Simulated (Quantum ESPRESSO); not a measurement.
# CuI (Marshite) (F-43m) in Quantum ESPRESSO: notebook

The runs below take CuI (Marshite) through band structure, with PBE.

Program: Quantum ESPRESSO 7.5. These are calculated values, not measurements. Logs are shortened: lines on timing, memory, paths and dates and some standing lists are left out, and cuts for length are marked.

**1. Starting point**

The structure is cubic, space group F-43m (No. 216). Conventional cell: a = 6.063 Å, b = 6.063 Å, c = 6.063 Å, α = 90.00°, β = 90.00°, γ = 90.00°. I (site symmetry -43m) is surrounded by 4 Cu at 2.63 Å. Around Cu (site symmetry -43m) lie 4 I at 2.63 Å.

**2. Band structure, PBE**

Input file pw.in:

```
&CONTROL
  calculation = 'scf'
  prefix = 'pwscf'
  outdir = './tmp'
  pseudo_dir = './pseudo'
  tprnfor = .true.
  tstress = .true.
  disk_io = 'low'
/
&SYSTEM
  ibrav = 0
  nat = 2
  ntyp = 2
  ecutwfc = 92
  nbnd = 20
  occupations = 'smearing'
  smearing = 'fd'
  degauss = 0.00367493
/
&ELECTRONS
  conv_thr = 4d-10
  electron_maxstep = 120
  mixing_beta = 0.5
/
ATOMIC_SPECIES
I    126.9045 I.upf
Cu    63.5460 Cu.upf
CELL_PARAMETERS angstrom
   0.0000000000    3.0315000000    3.0315000000
   3.0315000000    0.0000000000    3.0315000000
   3.0315000000    3.0315000000    0.0000000000
ATOMIC_POSITIONS crystal
I      0.0000000000    0.0000000000    0.0000000000
Cu     0.7500000000    0.7500000000    0.7500000000
K_POINTS automatic
8 8 8 0 0 0
```

Input file bands.in:

```
&CONTROL
  calculation = 'bands'
  prefix = 'pwscf'
  outdir = './tmp'
  pseudo_dir = './pseudo'
  disk_io = 'low'
  verbosity = 'high'
/
&SYSTEM
  ibrav = 0
  nat = 2
  ntyp = 2
  ecutwfc = 92
  nbnd = 20
  occupations = 'smearing'
  smearing = 'fd'
  degauss = 0.00367493
/
&ELECTRONS
  conv_thr = 1d-08
  electron_maxstep = 120
  mixing_beta = 0.5
  diago_full_acc = .true.
  startingwfc = 'random'
/
ATOMIC_SPECIES
I    126.9045 I.upf
Cu    63.5460 Cu.upf
CELL_PARAMETERS angstrom
   0.0000000000    3.0315000000    3.0315000000
   3.0315000000    0.0000000000    3.0315000000
   3.0315000000    3.0315000000    0.0000000000
ATOMIC_POSITIONS crystal
I      0.0000000000    0.0000000000    0.0000000000
Cu     0.7500000000    0.7500000000    0.7500000000
K_POINTS crystal
60
 0.0000000000  0.0000000000  0.0000000000 1
 0.0625000000  0.0000000000  0.0625000000 1
 0.1250000000  0.0000000000  0.1250000000 1
 0.1875000000  0.0000000000  0.1875000000 1
 0.2500000000  0.0000000000  0.2500000000 1
 0.3125000000  0.0000000000  0.3125000000 1
 0.3750000000  0.0000000000  0.3750000000 1
 0.4375000000  0.0000000000  0.4375000000 1
 0.5000000000  0.0000000000  0.5000000000 1
 0.5000000000  0.0625000000  0.5625000000 1
 0.5000000000  0.1250000000  0.6250000000 1
 0.5000000000  0.1875000000  0.6875000000 1
 0.5000000000  0.2500000000  0.7500000000 1
 0.4375000000  0.3125000000  0.7500000000 1
 0.3750000000  0.3750000000  0.7500000000 1
 0.3375000000  0.3375000000  0.6750000000 1
 0.3000000000  0.3000000000  0.6000000000 1
 0.2625000000  0.2625000000  0.5250000000 1
 0.2250000000  0.2250000000  0.4500000000 1
 0.1875000000  0.1875000000  0.3750000000 1
 0.1500000000  0.1500000000  0.3000000000 1
 0.1125000000  0.1125000000  0.2250000000 1
 0.0750000000  0.0750000000  0.1500000000 1
 0.0375000000  0.0375000000  0.0750000000 1
 0.0000000000  0.0000000000  0.0000000000 1
 0.0625000000  0.0625000000  0.0625000000 1
 0.1250000000  0.1250000000  0.1250000000 1
 0.1875000000  0.1875000000  0.1875000000 1
 0.2500000000  0.2500000000  0.2500000000 1
 0.3125000000  0.3125000000  0.3125000000 1
 0.3750000000  0.3750000000  0.3750000000 1
 0.4375000000  0.4375000000  0.4375000000 1
 0.5000000000  0.5000000000  0.5000000000 1
 0.5250000000  0.4500000000  0.5250000000 1
 0.5500000000  0.4000000000  0.5500000000 1
 0.5750000000  0.3500000000  0.5750000000 1
 0.6000000000  0.3000000000  0.6000000000 1
 0.6250000000  0.2500000000  0.6250000000 1
 0.5833333333  0.2500000000  0.6666666667 1
 0.5416666667  0.2500000000  0.7083333333 1
 0.5000000000  0.2500000000  0.7500000000 1
 0.5000000000  0.2857142857  0.7142857143 1
 0.5000000000  0.3214285714  0.6785714286 1
 0.5000000000  0.3571428571  0.6428571429 1
 0.5000000000  0.3928571429  0.6071428571 1
 0.5000000000  0.4285714286  0.5714285714 1
 0.5000000000  0.4642857143  0.5357142857 1
 0.5000000000  0.5000000000  0.5000000000 1
 0.4821428571  0.4821428571  0.5357142857 1
 0.4642857143  0.4642857143  0.5714285714 1
 0.4464285714  0.4464285714  0.6071428571 1
 0.4285714286  0.4285714286  0.6428571429 1
 0.4107142857  0.4107142857  0.6785714286 1
 0.3928571429  0.3928571429  0.7142857143 1
 0.3750000000  0.3750000000  0.7500000000 1
 0.6250000000  0.2500000000  0.6250000000 1
 0.5937500000  0.1875000000  0.5937500000 1
 0.5625000000  0.1250000000  0.5625000000 1
 0.5312500000  0.0625000000  0.5312500000 1
 0.5000000000  0.0000000000  0.5000000000 1
```

Potentials or basis: unnamed-code NC SR PBE.

Started as:

```sh
OMP_NUM_THREADS=1 pw.x -in pw.in > pw.out
OMP_NUM_THREADS=1 pw.x -in bands.in > bands.out
```

pw.out:

```text
[... set-up lines left out ...]
     Self-consistent Calculation

     iteration #  1     ecut=    92.00 Ry     beta= 0.50
     Davidson diagonalization with overlap
     ethr =  1.00E-02,  avg # of iterations =  5.2

     Threshold (ethr) on eigenvalues was too large:
     Diagonalizing with lowered threshold

     Davidson diagonalization with overlap
     ethr =  2.64E-04,  avg # of iterations =  4.2

     total energy              =    -405.37517824 Ry
     estimated scf accuracy    <       0.07292106 Ry

     iteration #  2     ecut=    92.00 Ry     beta= 0.50
     Davidson diagonalization with overlap
     ethr =  2.80E-04,  avg # of iterations =  2.0

     total energy              =    -405.39830717 Ry
     estimated scf accuracy    <       0.06427115 Ry

     iteration #  3     ecut=    92.00 Ry     beta= 0.50
     Davidson diagonalization with overlap
     ethr =  2.47E-04,  avg # of iterations =  2.0

     total energy              =    -405.40720916 Ry
     estimated scf accuracy    <       0.00140400 Ry

     iteration #  4     ecut=    92.00 Ry     beta= 0.50
     Davidson diagonalization with overlap
     ethr =  5.40E-06,  avg # of iterations =  6.3

     total energy              =    -405.40766302 Ry
     estimated scf accuracy    <       0.00104927 Ry

     iteration #  5     ecut=    92.00 Ry     beta= 0.50
     Davidson diagonalization with overlap
     ethr =  4.04E-06,  avg # of iterations =  1.1

     total energy              =    -405.40762446 Ry
     estimated scf accuracy    <       0.00016635 Ry

     iteration #  6     ecut=    92.00 Ry     beta= 0.50
     Davidson diagonalization with overlap
     ethr =  6.40E-07,  avg # of iterations =  2.1

     total energy              =    -405.40770268 Ry
     estimated scf accuracy    <       0.00017097 Ry

     iteration #  7     ecut=    92.00 Ry     beta= 0.50
     Davidson diagonalization with overlap
     ethr =  6.40E-07,  avg # of iterations =  1.0

     total energy              =    -405.40770319 Ry
     estimated scf accuracy    <       0.00003042 Ry

     iteration #  8     ecut=    92.00 Ry     beta= 0.50
     Davidson diagonalization with overlap
     ethr =  1.17E-07,  avg # of iterations =  2.0

     total energy              =    -405.40770662 Ry
     estimated scf accuracy    <       0.00000156 Ry

     iteration #  9     ecut=    92.00 Ry     beta= 0.50
     Davidson diagonalization with overlap
     ethr =  5.99E-09,  avg # of iterations =  3.8

     total energy              =    -405.40770724 Ry
     estimated scf accuracy    <       0.00000017 Ry

     iteration # 10     ecut=    92.00 Ry     beta= 0.50
     Davidson diagonalization with overlap
     ethr =  6.35E-10,  avg # of iterations =  2.2

     total energy              =    -405.40770725 Ry
     estimated scf accuracy    <       0.00000002 Ry

     iteration # 11     ecut=    92.00 Ry     beta= 0.50
     Davidson diagonalization with overlap
     ethr =  8.42E-11,  avg # of iterations =  2.5

     End of self-consistent calculation

          k = 0.0000 0.0000 0.0000 (  5601 PWs)   bands (ev):

  -104.6611 -62.0602 -62.0602 -62.0602  -7.2088   3.1761   3.1761   3.1761
     4.9665   4.9665   6.8194   6.8194   6.8194   7.9572  11.7194  11.7194
    11.7194  14.9657  16.5396  16.5396

          k = 0.0884 0.0884-0.0884 (  5660 PWs)   bands (ev):

  -104.6611 -62.0603 -62.0602 -62.0602  -7.1364   2.8799   3.1818   3.1818
     4.9605   4.9605   6.2004   6.7039   6.7039   8.6496  11.6230  11.9370
    11.9370  15.7221  15.8262  15.8262

          k = 0.1768 0.1768-0.1768 (  5630 PWs)   bands (ev):

  -104.6611 -62.0603 -62.0602 -62.0602  -6.9511   2.1789   3.1923   3.1923
     4.9577   4.9577   5.5467   6.4492   6.4492   9.0927  12.2728  12.2728
    12.3066  15.6163  15.6163  15.7114

          k = 0.2652 0.2652-0.2652 (  5606 PWs)   bands (ev):

  -104.6611 -62.0603 -62.0603 -62.0603  -6.7480   1.5047   3.1979   3.1979
     4.9776   4.9776   5.1667   6.2106   6.2106   9.0352  12.3065  12.3065
    13.6939  15.4513  16.5410  16.5410

          k =-0.3536-0.3536 0.3536 (  5600 PWs)   bands (ev):

  -104.6611 -62.0604 -62.0603 -62.0603  -6.6575   1.2320   3.1986   3.1986
     4.9951   4.9951   5.0417   6.1114   6.1114   8.9785  12.2569  12.2569
    14.2138  15.9166  17.8116  17.8116

          k = 0.1768 0.0000 0.0000 (  5641 PWs)   bands (ev):

  -104.6611 -62.0603 -62.0602 -62.0602  -7.1123   2.8428   3.1594   3.1594
     4.9350   4.9793   6.2630   6.5174   6.5174   8.9770  11.0629  12.2797
    12.2797  14.7648  16.1489  16.6986

          k = 0.2652 0.0884-0.0884 (  5616 PWs)   bands (ev):

  -104.6611 -62.0603 -62.0603 -62.0602  -6.9641   2.3408   3.1418   3.1517
     4.9132   4.9887   5.7181   6.2391   6.3260   9.5970  11.0149  12.6310
    12.7832  14.5239  16.5315  16.9055

          k = 0.3536 0.1768-0.1768 (  5604 PWs)   bands (ev):

  -104.6611 -62.0603 -62.0603 -62.0603  -6.7643   1.7208   3.0770   3.1595
     4.9268   5.0007   5.2562   6.0236   6.0726   9.6438  11.6880  12.8669
    12.8898  15.5934  16.6214  17.1532

          k =-0.2652-0.4419 0.4419 (  5589 PWs)   bands (ev):

  -104.6611 -62.0604 -62.0603 -62.0603  -6.6322   1.3511   2.9938   3.1803
     4.9524   4.9982   5.0663   5.8584   5.9734   9.5743  11.8042  12.7061
    14.0476  16.0081  17.2816  17.8406

          k =-0.1768-0.3536 0.3536 (  5594 PWs)   bands (ev):

  -104.6611 -62.0603 -62.0603 -62.0603  -6.6625   1.4416   2.9593   3.2063
     4.9607   4.9774   5.1151   5.7840   6.1265   9.6056  11.9455  12.5634
    13.8465  16.1900  16.2193  17.8261

          k =-0.0884-0.2652 0.2652 (  5609 PWs)   bands (ev):

  -104.6611 -62.0603 -62.0603 -62.0602  -6.8322   1.9326   3.0037   3.2196
     4.9290   4.9892   5.3887   5.8919   6.4033   9.6692  12.0524  12.4202
    12.5780  15.0404  16.3612  17.2465

          k = 0.0000-0.1768 0.1768 (  5601 PWs)   bands (ev):

  -104.6611 -62.0603 -62.0602 -62.0602  -7.0260   2.5226   3.1030   3.2082
     4.9347   4.9750   5.8572   6.2187   6.6522   9.3054  11.4650  12.0815
    12.4828  15.0017  15.8004  16.7429

          k = 0.3536 0.0000 0.0000 (  5601 PWs)   bands (ev):

  -104.6611 -62.0603 -62.0603 -62.0603  -6.8647   2.1267   3.1199   3.1199
     4.8699   5.0102   5.7268   5.9414   5.9414  10.0393  10.2254  13.6264
    13.6264  13.7930  17.1672  18.4027

          k = 0.4419 0.0884-0.0884 (  5600 PWs)   bands (ev):

  -104.6611 -62.0603 -62.0603 -62.0603  -6.7017   1.7453   3.0014   3.1124
     4.8704   5.0227   5.3398   5.7229   5.7386  10.0052  10.5580  13.2048
    14.0859  15.4640  17.6799  18.6842

          k =-0.1768-0.5303 0.5303 (  5605 PWs)   bands (ev):

  -104.6611 -62.0603 -62.0603 -62.0603  -6.5684   1.5301   2.6930   3.1348
     4.8965   5.0097   5.0825   5.5492   5.6831  10.0102  11.4666  13.2114
    13.8958  16.3610  17.9890  18.6684

          k =-0.0884-0.4419 0.4419 (  5605 PWs)   bands (ev):

  -104.6611 -62.0603 -62.0603 -62.0603  -6.5537   1.5955   2.4497   3.1775
     4.8838   4.9632   5.1516   5.4039   5.8493  10.1604  11.9150  13.5212
    13.7824  15.4857  16.2497  18.6241

          k = 0.0000-0.3536 0.3536 (  5592 PWs)   bands (ev):

  -104.6611 -62.0603 -62.0603 -62.0603  -6.6676   1.7631   2.6013   3.2141
     4.9272   4.9673   5.2641   5.4424   6.1406  10.2754  12.0789  12.6483
    13.0189  15.1376  17.0165  18.8675

          k = 0.5303-0.0000 0.0000 (  5582 PWs)   bands (ev):

  -104.6611 -62.0603 -62.0603 -62.0603  -6.5923   1.4945   3.0818   3.0818
     4.8515   5.0412   5.3004   5.4881   5.4881   9.6400  10.0010  14.9178
    15.3301  15.3301  17.8717  20.4126

          k =-0.0884-0.6187 0.6187 (  5601 PWs)   bands (ev):

  -104.6611 -62.0604 -62.0603 -62.0603  -6.5003   1.3813   2.8681   3.0870
     4.8907   5.0337   5.0664   5.3838   5.4284   9.7394  10.2689  14.7261
    15.4868  16.4875  18.2624  19.1892

          k = 0.0000-0.5303 0.5303 (  5576 PWs)   bands (ev):

  -104.6611 -62.0603 -62.0603 -62.0603  -6.4845   1.5549   2.4174   3.1270
     4.8432   4.9928   5.1083   5.3113   5.5734   9.9245  11.4524  14.3777
    14.7000  15.1979  16.9352  20.2344

          k =-0.7071 0.0000 0.0000 (  5578 PWs)   bands (ev):

  -104.6611 -62.0604 -62.0603 -62.0603  -6.4706   1.2470   3.0665   3.0665
     4.9443   5.0241   5.0540   5.3231   5.3231   9.5410   9.7330  16.0051
    16.5884  16.5884  18.3533  19.0514

          k = 0.3536 0.1768 0.0000 (  5600 PWs)   bands (ev):

  -104.6611 -62.0603 -62.0603 -62.0603  -6.8074   1.9778   2.9588   3.1767
     4.8978   5.0040   5.4696   5.7266   6.1812  10.1972  10.9610  12.4454
    13.4442  14.8272  17.1705  18.1200

          k =-0.2652-0.4419 0.6187 (  5602 PWs)   bands (ev):

  -104.6611 -62.0603 -62.0603 -62.0603  -6.6388   1.6372   2.7341   3.1622
     4.9210   4.9829   5.1764   5.5361   5.9475  10.3334  11.5370  12.4199
    13.8646  15.6492  17.4733  18.3204

          k =-0.1768-0.3536 0.5303 (  5606 PWs)   bands (ev):

  -104.6611 -62.0603 -62.0603 -62.0603  -6.5649   1.4923   2.6365   3.1490
     4.9043   4.9786   5.0946   5.5189   5.8178  10.3164  11.5094  13.0547
    14.2510  15.3771  17.5884  18.1604

          k =-0.1768-0.5303 0.7071 (  5616 PWs)   bands (ev):

  -104.6611 -62.0603 -62.0603 -62.0603  -6.5720   1.5622   2.8017   3.0800
     4.8900   5.0033   5.1740   5.3847   5.6527  10.3502  10.5226  13.1139
    15.3491  15.6485  18.3736  18.8659

          k =-0.0884-0.4419 0.6187 (  5594 PWs)   bands (ev):

  -104.6611 -62.0603 -62.0603 -62.0603  -6.4969   1.6041   2.4371   3.0630
     4.8760   4.9718   5.0920   5.2924   5.6029  10.5127  11.4666  12.9800
    14.4849  15.8681  18.0752  18.9154

          k = 0.0000-0.3536 0.5303 (  5604 PWs)   bands (ev):

  -104.6611 -62.0603 -62.0603 -62.0603  -6.5260   1.7045   2.3243   3.1106
     4.8834   4.9475   5.2023   5.2449   5.7280  10.7124  11.8391  12.4890
    14.5484  15.2885  16.8271  19.9520

          k =-0.7071 0.1768-0.0000 (  5594 PWs)   bands (ev):

  -104.6611 -62.0604 -62.0603 -62.0603  -6.4688   1.4152   2.7331   3.0208
     4.9337   4.9442   5.0489   5.2651   5.4727  10.2206  10.3399  14.6255
    14.7448  16.9450  18.5398  18.9369

          k =-0.7071 0.3536 0.0000 (  5604 PWs)   bands (ev):

  -104.6611 -62.0603 -62.0603 -62.0603  -6.4669   1.7114   2.2902   2.9756
     4.9061   4.9217   5.0496   5.2187   5.5602  11.3257  11.4836  12.8473
    13.2198  17.1043  18.6074  18.8000

     the Fermi energy is     7.4288 ev

!    total energy              =    -405.40770726 Ry
     estimated scf accuracy    <          2.0E-10 Ry
     smearing contrib. (-TS)   =      -0.00000001 Ry
     internal energy E=F+TS    =    -405.40770725 Ry

     The total energy is F=E-TS. E is the sum of the following terms:
     one-electron contribution =    -352.10371164 Ry
     hartree contribution      =     184.11200830 Ry
     xc contribution           =     -54.72999452 Ry
     ewald contribution        =    -182.68600940 Ry

     convergence has been achieved in  11 iterations

     Forces acting on atoms (cartesian axes, Ry/au):

     atom    1 type  1   force =     0.00000000    0.00000000    0.00000000
     atom    2 type  2   force =     0.00000000    0.00000000    0.00000000

     Total force =     0.000000     Total SCF correction =     0.000000

     Computing stress (Cartesian axis) and pressure

          total   stress  (Ry/bohr**3)                   (kbar)     P=        3.01
   0.00002045  -0.00000000   0.00000000            3.01       -0.00        0.00
  -0.00000000   0.00002045  -0.00000000           -0.00        3.01       -0.00
   0.00000000  -0.00000000   0.00002045            0.00       -0.00        3.01

=------------------------------------------------------------------------------=
   JOB DONE.
=------------------------------------------------------------------------------=
```

Run time: 4.1 min. Hardware: 1 thread of Arm Neoverse V1, shared host; peak memory 0.14 GiB.

What came out:

- Free energy: -5515.8529 eV
- Pressure: 0.3 GPa
- Band gap on the k mesh: 1.14 eV, direct
- Band gap along the path: 1.14 eV, direct

Levels at the corners of the path, in eV from the valence-band top:
```
point  band 9  band 10  band 11  band 12  band 13  band 14  band 15  band 16  band 17  band 18
    Γ   -1.85    -1.85     0.00     0.00     0.00     1.14     4.90     4.90     4.90     8.15
    X   -1.88    -1.80    -1.77    -1.50    -1.50     2.72     2.91     9.19     9.77     9.77
    W   -1.91    -1.90    -1.77    -1.60    -1.26     4.51     4.66     6.03     6.40    10.29
    K   -1.98    -1.83    -1.71    -1.51    -1.25     3.11     4.63     7.56     7.88     8.38
    Γ   -1.85    -1.85     0.00     0.00     0.00     1.14     4.90     4.90     4.90     8.15
    L   -1.82    -1.82    -1.78    -0.71    -0.71     2.16     5.44     5.44     7.39     9.10
    U   -1.98    -1.83    -1.71    -1.51    -1.25     3.11     4.63     7.56     7.88     8.38
    W   -1.91    -1.90    -1.77    -1.60    -1.26     4.51     4.66     6.03     6.40    10.29
    L   -1.82    -1.82    -1.78    -0.71    -0.71     2.16     5.44     5.44     7.39     9.10
    K   -1.98    -1.83    -1.71    -1.51    -1.25     3.11     4.63     7.56     7.88     8.38
    U   -1.98    -1.83    -1.71    -1.51    -1.25     3.11     4.63     7.56     7.88     8.38
    X   -1.88    -1.80    -1.77    -1.50    -1.50     2.72     2.91     9.19     9.77     9.77
```

Caveat: spin-orbit coupling is left out, which moves the levels of the heavy elements.

(Part 1 of 2 ends here.)
